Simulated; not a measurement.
# CsS: a strain scan

Aim: for CsS, see how energy and stress answer to the strain pattern (0, 0, 1, 0, 0, 0).

Method: DFT LDA, scalar-relativistic, plane waves, PAW.

## (1) The system as given

Symmetry: Immm, No. 71, orthorhombic system. The conventional cell has a = 5.232 Å, b = 6.992 Å, c = 9.615 Å, α = 90.00°, β = 90.00°, γ = 90.00°. Cs (site symmetry mm2) has 6 S at 3.52 to 3.65 Å as nearest neighbours. S (site symmetry m2m) has 1 S at 2.10 Å as nearest neighbours.

Coordinates:

```
CELL_PARAMETERS angstrom
-2.61600 3.49600 4.80750
2.61600 -3.49600 4.80750
2.61600 3.49600 -4.80750
ATOMIC_POSITIONS crystal
Cs 0.78130 0.28130 0.50000
Cs 0.21870 0.71870 0.50000
S 0.84950 0.00000 0.84950
S 0.15050 0.00000 0.15050
```

The cell is taken as given, not relaxed at this level.

## (2) Zero of the scan

Input file input.yaml:

```yaml
crystal:
  lattice:
    - [-2.616, 3.496, 4.8075]
    - [2.616, -3.496, 4.8075]
    - [2.616, 3.496, -4.8075]
  atoms:
    - { symbol: Cs, position: [0.7813, 0.2813, 0.5] }
    - { symbol: Cs, position: [0.2187, 0.7187, 0.5] }
    - { symbol: S, position: [0.8495, 0.0, 0.8495] }
    - { symbol: S, position: [0.1505, 0.0, 0.1505] }
basis:
  ecutwfc: 420
kpoints:
  mp_grid: { grid: [6, 6, 6] }
hamiltonian:
  xc: lda
scf:
  occupations: { method: gaussian, width: 0.05 }
output:
  forces: true
  stress: true
  eigenvalues: true
```

The log of the run, shortened:

```text
Warning: RAYON_NUM_THREADS=1 ignored (pool sized by the plan → 1); use --threads N
[...]
Pseudopotentials: kind: paw
Pseudopotential: Cs, paw, valence charge 9, recommended cutoff 420 eV (normal), Cs.paw
Pseudopotential: S, paw, valence charge 6, recommended cutoff 420 eV (normal), S.paw
Functional definition: SPW92
[...]
Crystal: 4 atoms, lattice volume = 175.869 Å³
Basis set: ecut = 420 eV, 3419 PW (Γ)
Bands: 19, of which v1, the nominal top of the filled ones, is band 15 counted from 1 (14 counted from 0)
Symmetry: 8 space group operations
Space group: Immm (ITA 71), of the structure as read, at distance tolerance 5.6e-5 Å
k-points: 46 of 216
[...]
SCF iter   1: F=—  HF=-12752.693319 eV  |F-HF|=—  |Δ(HF+E_count)|=         —  Δρ=4.02e-3  dr2=3.90e-2  ethr=1.77e-3  ⟨swp⟩=7.0  Hψ=5257  notcnv=0
[...]
SCF iter   7: F=-12752.681451 eV  HF=-12752.681451 eV  |F-HF|=2.13e-8  |Δ(HF+E_count)|=   2.44e-7  Δρ=1.67e-6  dr2=1.26e-8  ethr=3.33e-10  ⟨swp⟩=6.4  Hψ=4247  notcnv=0
[...]
SCF converged after 7 iterations
Free energy (F): -12752.681451 eV
[...]
E sigma→0 (E₀):  -12752.681451 eV
Fermi energy:    4.240441 eV
[...]
--- Forces (eV/Å), atoms counted from 1 ---
  atom   1  Cs     0.00000000     0.00000000     0.09480430
  atom   2  Cs     0.00000000     0.00000000    -0.09480430
  atom   3  S      0.00000000    -0.07844024     0.00000000
  atom   4  S      0.00000000     0.07844024     0.00000000
[...]
--- Stress (GPa, compression-positive) ---
       -1.699885       0.000000       0.000000
        0.000000      -0.950724       0.000000
        0.000000       0.000000      -2.733687
  P = ⅓ Tr σ = -1.7948 GPa (-17.948 kbar)
--- Band table (eV; the first three rows and the last of 46) ---
  k-point 0: bands = ["-18.2579", "-18.1539", "-10.2289", "-6.3061", "-5.3243", "-5.1465", "-5.0747", "-4.9121", "-4.9058", "-4.7398", "-0.4698", "0.6879", "0.7098", "3.0888", "3.4361", "5.2373", "6.3387", "6.7172", "7.2969"]
[...]
```

It took 6.2 s on 1 thread of an x86-64 CPU, shared host; peak memory 0.49 GiB.

The reference gives a free energy of -12752.6815 eV, pressure -1.79 GPa, largest force 0.095 eV/Å and gap on the mesh 1.61 eV.

## (3) Next: a strain scan

The cell is strained by ε times the Voigt pattern (0, 0, 1, 0, 0, 0) (xx, yy, zz, yz, xz, xy; engineering shear), with fractional coordinates fixed (clamped ions). The stress on the pattern is the sum of the stress components weighted by it, tension positive.

## (4) At ε = -0.1000

Edit input.yaml of step 2 so:

```diff
@@ -2,5 +2,5 @@
   lattice:
-    - [-2.616, 3.496, 4.8075]
-    - [2.616, -3.496, 4.8075]
-    - [2.616, 3.496, -4.8075]
+    - [-2.616, 3.496, 4.32675]
+    - [2.616, -3.496, 4.32675]
+    - [2.616, 3.496, -4.32675]
   atoms:
```

The log of the run, shortened:

```text
Warning: RAYON_NUM_THREADS=1 ignored (pool sized by the plan → 1); use --threads N
[...]
[... 4 set-up lines as earlier in the session ...]
[...]
Crystal: 4 atoms, lattice volume = 158.282 Å³
Basis set: ecut = 420 eV, 3109 PW (Γ)
Bands: 19, of which v1, the nominal top of the filled ones, is band 15 counted from 1 (14 counted from 0)
[... 1 set-up line as earlier in the session ...]
Space group: Immm (ITA 71), of the structure as read, at distance tolerance 5.4e-5 Å
k-points: 46 of 216
[...]
SCF iter   1: F=—  HF=-12752.853175 eV  |F-HF|=—  |Δ(HF+E_count)|=         —  Δρ=4.26e-3  dr2=3.44e-2  ethr=1.77e-3  ⟨swp⟩=6.8  Hψ=5272  notcnv=0
[...]
SCF iter   6: F=-12752.842248 eV  HF=-12752.842248 eV  |F-HF|=1.65e-8  |Δ(HF+E_count)|=   4.57e-9  Δρ=7.70e-6  dr2=4.60e-8  ethr=3.33e-10  ⟨swp⟩=7.0  Hψ=4850  notcnv=0
[...]
SCF converged after 6 iterations
Free energy (F): -12752.842248 eV
[...]
E sigma→0 (E₀):  -12752.842248 eV
Fermi energy:    4.972859 eV
[...]
--- Forces (eV/Å), atoms counted from 1 ---
  atom   1  Cs     0.00000000     0.00000000    -0.13750642
  atom   2  Cs     0.00000000     0.00000000     0.13750642
  atom   3  S      0.00000000     0.09304456     0.00000000
  atom   4  S      0.00000000    -0.09304456     0.00000000
[...]
--- Stress (GPa, compression-positive) ---
       -0.421248       0.000000       0.000000
        0.000000      -0.547535       0.000000
        0.000000       0.000000      -0.018402
  P = ⅓ Tr σ = -0.3291 GPa (-3.291 kbar)
--- Band table (eV; the first three rows and the last of 46) ---
  k-point 0: bands = ["-17.3220", "-17.1430", "-9.6164", "-5.7479", "-4.5614", "-4.3572", "-4.0870", "-4.0497", "-3.8239", "-3.7965", "0.1557", "1.3307", "1.3353", "3.4651", "4.1994", "6.2839", "6.7999", "7.4560", "8.8167"]
[...]
```

It took 5.3 s on 1 thread of an x86-64 CPU, shared host; peak memory 0.48 GiB.

## (5) ε = 0.0750

Edit input.yaml of step 4 so:

```diff
@@ -2,5 +2,5 @@
   lattice:
-    - [-2.616, 3.496, 4.32675]
-    - [2.616, -3.496, 4.32675]
-    - [2.616, 3.496, -4.32675]
+    - [-2.616, 3.496, 5.1680625]
+    - [2.616, -3.496, 5.1680625]
+    - [2.616, 3.496, -5.1680625]
   atoms:
```

The log of the run, shortened:

```text
Warning: RAYON_NUM_THREADS=1 ignored (pool sized by the plan → 1); use --threads N
[...]
[... 4 set-up lines as earlier in the session ...]
[...]
Crystal: 4 atoms, lattice volume = 189.059 Å³
Basis set: ecut = 420 eV, 3727 PW (Γ)
Bands: 19, of which v1, the nominal top of the filled ones, is band 15 counted from 1 (14 counted from 0)
[... 1 set-up line as earlier in the session ...]
Space group: Immm (ITA 71), of the structure as read, at distance tolerance 5.7e-5 Å
k-points: 46 of 216
[...]
SCF iter   1: F=—  HF=-12752.404658 eV  |F-HF|=—  |Δ(HF+E_count)|=         —  Δρ=3.85e-3  dr2=4.01e-2  ethr=1.77e-3  ⟨swp⟩=7.0  Hψ=5288  notcnv=0
[...]
SCF iter   7: F=-12752.392931 eV  HF=-12752.392931 eV  |F-HF|=2.39e-8  |Δ(HF+E_count)|=   2.86e-7  Δρ=1.69e-6  dr2=1.40e-8  ethr=3.33e-10  ⟨swp⟩=6.7  Hψ=4397  notcnv=0
[...]
SCF converged after 7 iterations
Free energy (F): -12752.392931 eV
[...]
E sigma→0 (E₀):  -12752.392931 eV
Fermi energy:    3.785924 eV
[...]
--- Forces (eV/Å), atoms counted from 1 ---
  atom   1  Cs     0.00000000     0.00000000     0.24519636
  atom   2  Cs     0.00000000     0.00000000    -0.24519636
  atom   3  S      0.00000000    -0.15307015     0.00000000
  atom   4  S      0.00000000     0.15307015     0.00000000
[...]
--- Stress (GPa, compression-positive) ---
       -2.082823       0.000000       0.000000
        0.000000      -0.867256       0.000000
        0.000000       0.000000      -4.210958
  P = ⅓ Tr σ = -2.3870 GPa (-23.870 kbar)
--- Band table (eV; the first three rows and the last of 46) ---
  k-point 0: bands = ["-18.9266", "-18.8451", "-10.5717", "-6.6260", "-5.9945", "-5.7515", "-5.6511", "-5.5973", "-5.5369", "-5.4136", "-0.8164", "0.3078", "0.3851", "2.8772", "3.0001", "4.5251", "6.0542", "6.2664", "6.3641"]
[...]
```

Run time: 6.5 s. Hardware: 1 thread of an x86-64 CPU, shared host; peak memory 0.52 GiB.

## (6) At ε = -0.0500

Edit input.yaml of step 5 so:

```diff
@@ -2,5 +2,5 @@
   lattice:
-    - [-2.616, 3.496, 5.1680625]
-    - [2.616, -3.496, 5.1680625]
-    - [2.616, 3.496, -5.1680625]
+    - [-2.616, 3.496, 4.567125]
+    - [2.616, -3.496, 4.567125]
+    - [2.616, 3.496, -4.567125]
   atoms:
```

The log of the run, shortened:

```text
[...]
SCF converged after 7 iterations
Free energy (F): -12752.798885 eV
[...]
E sigma→0 (E₀):  -12752.798885 eV
Fermi energy:    4.578614 eV
[...]
--- Forces (eV/Å), atoms counted from 1 ---
  atom   1  Cs     0.00000000     0.00000000    -0.01257093
  atom   2  Cs     0.00000000     0.00000000     0.01257093
  atom   3  S      0.00000000    -0.00452488     0.00000000
  atom   4  S      0.00000000     0.00452488     0.00000000
[...]
--- Stress (GPa, compression-positive) ---
       -1.188714       0.000000       0.000000
        0.000000      -0.851703       0.000000
        0.000000       0.000000      -1.508557
  P = ⅓ Tr σ = -1.1830 GPa (-11.830 kbar)
--- Band table (eV; the first three rows and the last of 46) ---
  k-point 0: bands = ["-17.7958", "-17.6638", "-9.9475", "-6.0478", "-4.8532", "-4.8377", "-4.5956", "-4.4792", "-4.4003", "-4.2743", "-0.1825", "0.9876", "0.9913", "3.2623", "3.7890", "5.7457", "6.5555", "7.0642", "8.0105"]
[...]
```

It took 5.8 s on 1 thread of an x86-64 CPU, shared host; peak memory 0.5 GiB.

## (7) ε = 0.0250

Edit input.yaml of step 6 so:

```diff
@@ -2,5 +2,5 @@
   lattice:
-    - [-2.616, 3.496, 4.567125]
-    - [2.616, -3.496, 4.567125]
-    - [2.616, 3.496, -4.567125]
+    - [-2.616, 3.496, 4.9276875]
+    - [2.616, -3.496, 4.9276875]
+    - [2.616, 3.496, -4.9276875]
   atoms:
```

The log of the run, shortened:

```text
[...]
SCF converged after 7 iterations
Free energy (F): -12752.598973 eV
[...]
E sigma→0 (E₀):  -12752.598973 eV
Fermi energy:    4.089465 eV
[...]
--- Forces (eV/Å), atoms counted from 1 ---
  atom   1  Cs     0.00000000     0.00000000     0.14599366
  atom   2  Cs     0.00000000     0.00000000    -0.14599366
  atom   3  S      0.00000000    -0.10772773     0.00000000
  atom   4  S      0.00000000     0.10772773     0.00000000
[...]
--- Stress (GPa, compression-positive) ---
       -1.873066       0.000000       0.000000
        0.000000      -0.946908       0.000000
        0.000000       0.000000      -3.269610
  P = ⅓ Tr σ = -2.0299 GPa (-20.299 kbar)
--- Band table (eV; the first three rows and the last of 46) ---
  k-point 0: bands = ["-18.4842", "-18.3896", "-10.3530", "-6.4212", "-5.5521", "-5.3102", "-5.3053", "-5.1498", "-5.1176", "-4.9677", "-0.5959", "0.5525", "0.5896", "3.0122", "3.2791", "4.9936", "6.2391", "6.5583", "6.9694"]
[...]
```

Run time: 6.4 s. Hardware: 1 thread of an x86-64 CPU, shared host; peak memory 0.47 GiB.

## (8) At ε = 0.1000

Edit input.yaml of step 7 so:

```diff
@@ -2,5 +2,5 @@
   lattice:
-    - [-2.616, 3.496, 4.9276875]
-    - [2.616, -3.496, 4.9276875]
-    - [2.616, 3.496, -4.9276875]
+    - [-2.616, 3.496, 5.28825]
+    - [2.616, -3.496, 5.28825]
+    - [2.616, 3.496, -5.28825]
   atoms:
```

The log of the run, shortened:

```text
Warning: RAYON_NUM_THREADS=1 ignored (pool sized by the plan → 1); use --threads N
[...]
[... 4 set-up lines as earlier in the session ...]
[...]
Crystal: 4 atoms, lattice volume = 193.456 Å³
Basis set: ecut = 420 eV, 3803 PW (Γ)
Bands: 19, of which v1, the nominal top of the filled ones, is band 15 counted from 1 (14 counted from 0)
[... 1 set-up line as earlier in the session ...]
Space group: Immm (ITA 71), of the structure as read, at distance tolerance 5.8e-5 Å
k-points: 46 of 216
[...]
SCF iter   1: F=—  HF=-12752.283199 eV  |F-HF|=—  |Δ(HF+E_count)|=         —  Δρ=3.79e-3  dr2=3.99e-2  ethr=1.77e-3  ⟨swp⟩=6.9  Hψ=5291  notcnv=0
[...]
SCF iter   7: F=-12752.271646 eV  HF=-12752.271646 eV  |F-HF|=2.57e-8  |Δ(HF+E_count)|=   2.93e-7  Δρ=1.71e-6  dr2=1.48e-8  ethr=3.33e-10  ⟨swp⟩=7.0  Hψ=4371  notcnv=0
[...]
SCF converged after 7 iterations
Free energy (F): -12752.271646 eV
[...]
E sigma→0 (E₀):  -12752.271646 eV
Fermi energy:    3.635850 eV
[...]
--- Forces (eV/Å), atoms counted from 1 ---
  atom   1  Cs     0.00000000     0.00000000     0.29303121
  atom   2  Cs    -0.00000000     0.00000000    -0.29303121
  atom   3  S      0.00000000    -0.16984437     0.00000000
  atom   4  S     -0.00000000     0.16984437    -0.00000000
[...]
--- Stress (GPa, compression-positive) ---
       -2.130225      -0.000000       0.000000
       -0.000000      -0.802001       0.000000
        0.000000       0.000000      -4.621989
  P = ⅓ Tr σ = -2.5181 GPa (-25.181 kbar)
--- Band table (eV; the first three rows and the last of 46) ---
  k-point 0: bands = ["-19.1427", "-19.0657", "-10.6678", "-6.7170", "-6.2096", "-5.9680", "-5.8263", "-5.8097", "-5.7442", "-5.6314", "-0.9123", "0.1974", "0.2987", "2.8181", "2.8767", "4.2998", "5.9672", "6.0831", "6.1323"]
[...]
```

Run time: 6.9 s. Hardware: 1 thread of an x86-64 CPU, shared host; peak memory 0.51 GiB.

## (9) ε = -0.0750

Edit input.yaml of step 8 so:

```diff
@@ -2,5 +2,5 @@
   lattice:
-    - [-2.616, 3.496, 5.28825]
-    - [2.616, -3.496, 5.28825]
-    - [2.616, 3.496, -5.28825]
+    - [-2.616, 3.496, 4.4469375]
+    - [2.616, -3.496, 4.4469375]
+    - [2.616, 3.496, -4.4469375]
   atoms:
```

The log of the run, shortened:

```text
[...]
SCF converged after 6 iterations
Free energy (F): -12752.830769 eV
[...]
E sigma→0 (E₀):  -12752.830769 eV
Fermi energy:    4.768529 eV
[...]
--- Forces (eV/Å), atoms counted from 1 ---
  atom   1  Cs     0.00000000     0.00000000    -0.07139537
  atom   2  Cs     0.00000000     0.00000000     0.07139537
  atom   3  S      0.00000000     0.04099378     0.00000000
  atom   4  S      0.00000000    -0.04099378     0.00000000
[...]
--- Stress (GPa, compression-positive) ---
       -0.839497       0.000000       0.000000
        0.000000      -0.730636       0.000000
        0.000000       0.000000      -0.803131
  P = ⅓ Tr σ = -0.7911 GPa (-7.911 kbar)
--- Band table (eV; the first three rows and the last of 46) ---
  k-point 0: bands = ["-17.5603", "-17.4078", "-9.7886", "-5.9034", "-4.6949", "-4.6087", "-4.3455", "-4.2648", "-4.1216", "-4.0369", "-0.0201", "1.1533", "1.1549", "3.3598", "3.9866", "6.0109", "6.6740", "7.2539", "8.4008"]
[...]
```

Run time: 6.4 s. Hardware: 1 thread of an x86-64 CPU, shared host; peak memory 0.49 GiB.

## (10) Results of the scan

Collected from the runs (energy zero: the undisturbed cell):

```csv
ε,ΔE (meV/atom),stress on the pattern (GPa),pressure (GPa),gap on the mesh (eV)
-0.1000,-40.2,0.02,-0.3,1.55
-0.0750,-37.3,0.80,-0.8,1.57
-0.0500,-29.4,1.51,-1.2,1.58
0.0000,0.0,2.73,-1.8,1.61
0.0250,20.6,3.27,-2.0,1.62
0.0750,72.1,4.21,-2.4,1.48
0.1000,102.5,4.62,-2.5,1.33
```

## (11) Summary of results

```
                                                              quantity   value
slope of the stress at ε = 0, from the points at -0.0500, 0 and 0.0250  22 GPa
```

The slope of the stress at zero strain, 22 GPa, estimates C33 with clamped ions in this Cartesian frame; letting the atoms relax could not make it stiffer. The step is wide, so higher orders mix in. The reference stands under -1.8 GPa, so this is no zero-stress constant. The undisturbed cell is not the lowest point: the energy is 40.2 meV/atom lower at ε = -0.1000; the cell was taken as given and not relaxed at this level. The gap on the mesh stays between 1.33 and 1.62 eV.
